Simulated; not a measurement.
Geometry optimisation: input, command and trajectory.

```yaml
crystal:
  lattice:
    - [-5.6579527708, -5.6579527708, 5.6579527708]
    - [5.6579527708, -5.6579527708, -5.6579527708]
    - [5.6579527708, 5.6579527708, 5.6579527708]
  atoms:
    - { symbol: Mn, position: [0.2542537197, 0.0043830554, 0.7541959008], spin: 4.0 }
    - { symbol: Ga, position: [0.0012955556, 0.002251771, -0.0011669027] }
    - { symbol: Ga, position: [0.5008726528, 0.747763773, 0.7503997308] }
    - { symbol: Ga, position: [0.2517472637, 0.7517841807, -0.0012007667] }
    - { symbol: Ga, position: [-0.0003661383, 0.7501338239, 0.2467727107] }
    - { symbol: Ga, position: [0.7502465905, 0.0007613801, 0.2503862309] }
    - { symbol: Ga, position: [0.4971787815, -0.0007249058, 0.4999575847] }
    - { symbol: Ga, position: [-0.0027307837, 0.2513952535, 0.7504081114] }
    - { symbol: Ga, position: [0.7502341964, 0.5007525879, 0.7503781812] }
    - { symbol: Ga, position: [0.499282741, 0.4981224939, 0.0009194031] }
    - { symbol: Ga, position: [0.2502439032, 0.5007620831, 0.2503843632] }
    - { symbol: Ga, position: [0.0034104464, 0.5034055368, 0.5020723262] }
    - { symbol: Ga, position: [0.7529155381, 0.7538836424, 0.5020455596] }
    - { symbol: Ga, position: [0.7476135141, 0.2497615278, 0.0008848196] }
    - { symbol: Ga, position: [0.503260385, 0.2537697294, 0.2540043235] }
    - { symbol: Ga, position: [0.2487797925, 0.2476675617, 0.4999485549] }
    - { symbol: As, position: [0.2559502177, 0.7574759933, 0.7515720738] }
    - { symbol: As, position: [0.0008490216, 0.7513431869, -0.002293226] }
    - { symbol: As, position: [0.4996639974, 0.4974829851, 0.7504286766] }
    - { symbol: As, position: [0.2495861535, 0.5006742177, -8.44595e-05] }
    - { symbol: As, position: [-0.0001318724, 0.5008582261, 0.2498267577] }
    - { symbol: As, position: [0.7503639162, 0.750387341, 0.2498221214] }
    - { symbol: As, position: [0.5006588822, 0.7505527074, 0.5008918386] }
    - { symbol: As, position: [0.0068188959, 0.0105008443, 0.7557547516] }
    - { symbol: As, position: [0.7469822012, 0.250175228, 0.7504195035] }
    - { symbol: As, position: [0.4942493008, 0.2460398486, -0.0015765441] }
    - { symbol: As, position: [0.2509642422, 0.2509807648, 0.2510175231] }
    - { symbol: As, position: [5.19713e-05, 0.2511453143, 0.5008851928] }
    - { symbol: As, position: [0.7535574079, 0.5040468969, 0.5030913225] }
    - { symbol: As, position: [0.7501696709, 7.94244e-05, -9.12587e-05] }
    - { symbol: As, position: [0.5004628793, 0.0014644616, 0.2510153348] }
    - { symbol: As, position: [0.2424355009, -0.0073274791, 0.4958917661] }
  host:
    lattice:
      - [0.0, 2.8289763854, 2.8289763854]
      - [2.8289763854, 0.0, 2.8289763854]
      - [2.8289763854, 2.8289763854, 0.0]
    atoms:
      - { symbol: Ga, position: [0.0, 0.0, 0.0] }
      - { symbol: As, position: [0.75, 0.75, 0.75] }
total_charge: -1
basis:
  ecutwfc: 420
  xc_grid: 2
kpoints:
  mp_grid: { grid: [3, 3, 3], shift: [0.0, 0.0, 0.0] }
hamiltonian:
  xc: pbesol
scf:
  occupations: { method: gaussian, width: 0.02 }
output:
  forces: true
  stress: false
  eigenvalues: true
  populations: true
  charged_corrections:
    defect_position: [0.25, 0.0, 0.75]
    epsilon: [[16.1952, 0.0, 0.0], [0.0, 16.1952, 0.0], [0.0, 0.0, 16.1952]]
  write_density: true
  write_potential: true
  elf: true
  volumetric_format: npy
magnetization:
  spin_polarized: true
relax:
  adjacent_minimum: "off"
  f_tol: 0.025
  max_steps: 45
```

```bash
dft run input.yaml --threads 4 --pin off --max-ram 8192MiB --backend cpu --events-out ev --progress --plain --runs-dir out
```

All numbers below come from DFT PBEsol, scalar-relativistic, plane waves, PAW.

The cell holds a point defect: Mn on a Ga site (a), charge −1.

Of 4 frames 3 are shown, positions in Å and forces in eV/Å; the SCF threshold varies from step to step.

```xyz
32
Lattice="-5.6580 -5.6580 5.6580 5.6580 -5.6580 -5.6580 5.6580 5.6580 5.6580" Properties=species:S:1:pos:R:3:forces:R:3 pbc="T T T" step=1 free_energy_over_end_meV_per_atom=2.50
Mn    2.8534    2.8039    5.6810   -0.2209    0.1777   -0.4572
Ga   -0.0012   -0.0267   -0.0120    0.0631    0.0277   -0.1021
Ga    5.6426   -2.8190    2.8488    0.0526    0.0853   -0.0457
Ga    2.8224   -5.6847   -2.8360   -0.1826   -0.0550   -0.0372
Ga    5.6425   -2.8459   -2.8501   -0.0923    0.0347   -0.0936
Ga   -2.8239   -2.8325    5.6572   -0.0001    0.0002   -0.0180
Ga    0.0116    0.0198    5.6459    0.0595    0.0744   -0.2134
Ga    5.6836    2.8388    2.8079    0.0651    0.0073   -0.0381
Ga    2.8340   -2.8324    5.6572    0.0004    0.0029    0.0042
Ga   -0.0014   -5.6381    0.0118   -0.0111    0.0135    0.1362
Ga    2.8341   -2.8325   -0.0008   -0.0105    0.0002    0.0039
Ga    5.6696   -0.0268    0.0118    0.1030   -0.0982    0.2151
Ga    2.8460   -5.6848    2.8351    0.3004   -0.1663    0.1675
Ga   -2.8118   -5.6381    2.8218    0.1888    0.0588   -0.0662
Ga    0.0255   -2.8461    2.8488   -0.0794   -0.1104   -0.0902
Ga    2.8224    0.0198    2.8350   -0.2276    0.0787    0.0671
As    7.0900   -1.4816    1.4147   -0.1416    0.3559    0.0272
As    4.2333   -4.2688   -4.2592   -0.0049    0.0576   -0.0120
As    4.2336   -1.3959    4.2582    0.0090   -0.0439   -0.0103
As    1.4202   -4.2454   -1.4211    0.0984   -0.0153   -0.0225
As    4.2481   -1.4196   -1.4211   -0.0805    0.0058   -0.0107
As    1.4136   -7.0777    1.4133    0.0023   -0.0051   -0.0685
As    4.2479   -4.2453    1.4201   -0.0799    0.0005    0.0056
As    4.2969    4.1780    4.2552   -0.4605    0.3107   -0.0919
As    1.4349   -1.3960    7.0567    0.0016   -0.0529   -0.0112
As   -1.4133   -4.1974    1.3954    0.2603   -0.4187    0.4011
As    1.4203   -1.4197    1.4202    0.1009   -0.0003    0.0128
As    4.2547    1.4127    1.4133    0.0068    0.0058   -0.0664
As    1.4347   -4.2690    4.2582   -0.0111    0.0355   -0.0132
As   -4.2445   -4.2454    4.2435    0.0027    0.0145    0.0911
As   -1.4031   -1.4196    4.2435    0.0033   -0.0143    0.0857
As    1.3926    1.4755    4.2189    0.2848   -0.3674    0.2508
32
Lattice="-5.6580 -5.6580 5.6580 5.6580 -5.6580 -5.6580 5.6580 5.6580 5.6580" Properties=species:S:1:pos:R:3:forces:R:3 pbc="T T T" step=2 free_energy_over_end_meV_per_atom=0.16
Mn    2.8426    2.8141    5.6732   -0.0585    0.0612   -0.1238
Ga    0.0013   -0.0176   -0.0311    0.0147    0.0226   -0.0171
Ga    5.6592   -2.7998    2.8315    0.0096    0.0102   -0.0120
Ga    2.8090   -5.6749   -2.8341   -0.0308    0.0047   -0.0152
Ga    5.6608   -2.8716   -2.8329   -0.0362    0.0230   -0.0337
Ga   -2.8214   -2.8335    5.6558    0.0028   -0.0036    0.0151
Ga    0.0104    0.0079    5.6306    0.0002    0.0007   -0.0429
Ga    5.6659    2.8628    2.8257    0.0224   -0.0136   -0.0129
Ga    2.8350   -2.8323    5.6537    0.0026   -0.0043   -0.0012
Ga    0.0082   -5.6510    0.0272   -0.0047   -0.0063    0.0372
Ga    2.8340   -2.8343   -0.0023    0.0088   -0.0038   -0.0017
Ga    5.6652   -0.0149    0.0254    0.0024    0.0037    0.0470
Ga    2.8593   -5.6748    2.8309    0.0556    0.0051    0.0039
Ga   -2.7978   -5.6521    2.8280    0.0475    0.0011   -0.0164
Ga    0.0147   -2.8610    2.8331   -0.0242   -0.0321   -0.0272
Ga    2.8102    0.0082    2.8329   -0.0406    0.0042    0.0024
As    7.0844   -1.4355    1.4058   -0.0303    0.0466    0.0312
As    4.2361   -4.2654   -4.2604    0.0234    0.0177    0.0317
As    4.2406   -1.3991    4.2551    0.0013   -0.0289   -0.0087
As    1.4141   -4.2405   -1.4180    0.0093    0.0146    0.0303
As    4.2581   -1.4285   -1.4145   -0.0252   -0.0020    0.0141
As    1.4234   -7.0890    1.4234    0.0029    0.0108   -0.0376
As    4.2562   -4.2405    1.4118   -0.0248   -0.0013   -0.0039
As    4.2427    4.2216    4.2495   -0.0273    0.0275    0.0048
As    1.4338   -1.4015    7.0578   -0.0190   -0.0177    0.0248
As   -1.4117   -4.2337    1.4097    0.0914   -0.0901    0.0976
As    1.4169   -1.4235    1.4106    0.0045   -0.0065   -0.0122
As    4.2485    1.4204    1.4238   -0.0073   -0.0074   -0.0409
As    1.4313   -4.2663    4.2536   -0.0055    0.0358   -0.0066
As   -4.2361   -4.2379    4.2359    0.0042   -0.0134    0.0112
As   -1.4093   -1.4265    4.2356   -0.0080    0.0101    0.0179
As    1.4240    1.4298    4.2455    0.0386   -0.0684    0.0444
32
Lattice="-5.6580 -5.6580 5.6580 5.6580 -5.6580 -5.6580 5.6580 5.6580 5.6580" Properties=species:S:1:pos:R:3:forces:R:3 pbc="T T T" step=4 free_energy_over_end_meV_per_atom=0.00
Mn    2.8362    2.8233    5.6585   -0.0015    0.0022   -0.0029
Ga    0.0050   -0.0068   -0.0332   -0.0017   -0.0011   -0.0002
Ga    5.6654   -2.8010    2.8273    0.0027    0.0009   -0.0027
Ga    2.8035   -5.6648   -2.8314   -0.0013   -0.0011   -0.0019
Ga    5.6653   -2.8657   -2.8290    0.0026   -0.0011    0.0026
Ga   -2.8220   -2.8338    5.6574   -0.0004    0.0003   -0.0006
Ga    0.0082   -0.0021    5.6249    0.0018    0.0009   -0.0003
Ga    5.6637    2.8572    2.8293   -0.0022   -0.0001    0.0023
Ga    2.8357   -2.8335    5.6573   -0.0003    0.0006   -0.0001
Ga    0.0056   -5.6604    0.0311   -0.0027    0.0011    0.0018
Ga    2.8356   -2.8339   -0.0004    0.0003    0.0005   -0.0003
Ga    5.6660   -0.0066    0.0309    0.0024   -0.0017    0.0024
Ga    2.8673   -5.6647    2.8298    0.0018   -0.0016    0.0024
Ga   -2.7905   -5.6604    2.8271    0.0019    0.0015   -0.0026
Ga    0.0061   -2.8651    2.8274   -0.0030   -0.0018   -0.0025
Ga    2.8036   -0.0021    2.8298   -0.0007    0.0010    0.0017
As    7.0838   -1.4246    1.4087    0.0041   -0.0040   -0.0037
As    4.2412   -4.2596   -4.2533    0.0013    0.0011    0.0015
As    4.2411   -1.4074    4.2517    0.0005   -0.0013   -0.0005
As    1.4107   -4.2393   -1.4073   -0.0007    0.0006    0.0013
As    4.2605   -1.4279   -1.4069    0.0001    0.0001    0.0007
As    1.4295   -7.0859    1.4242    0.0002    0.0010   -0.0003
As    4.2608   -4.2396    1.4059    0.0002    0.0005   -0.0014
As    4.2447    4.2330    4.2478   -0.0034   -0.0039    0.0044
As    1.4300   -1.4073    7.0626   -0.0006   -0.0015    0.0010
As   -1.4117   -4.2430    1.4098   -0.0040    0.0033   -0.0044
As    1.4108   -1.4273    1.4054   -0.0008   -0.0005   -0.0010
As    4.2422    1.4186    1.4245   -0.0008   -0.0004   -0.0002
As    1.4301   -4.2592    4.2516   -0.0004    0.0010   -0.0007
As   -4.2287   -4.2392    4.2322    0.0010   -0.0002   -0.0004
As   -1.4161   -1.4275    4.2322   -0.0010   -0.0002   -0.0003
As    1.4259    1.4160    4.2474    0.0043    0.0036    0.0049
```

It took 19 min on 4 threads of Intel(R) Xeon(R) Processor @ 2.70GHz, on a shared host, peak memory 6.1 GiB.

Only parallel moments were tried here.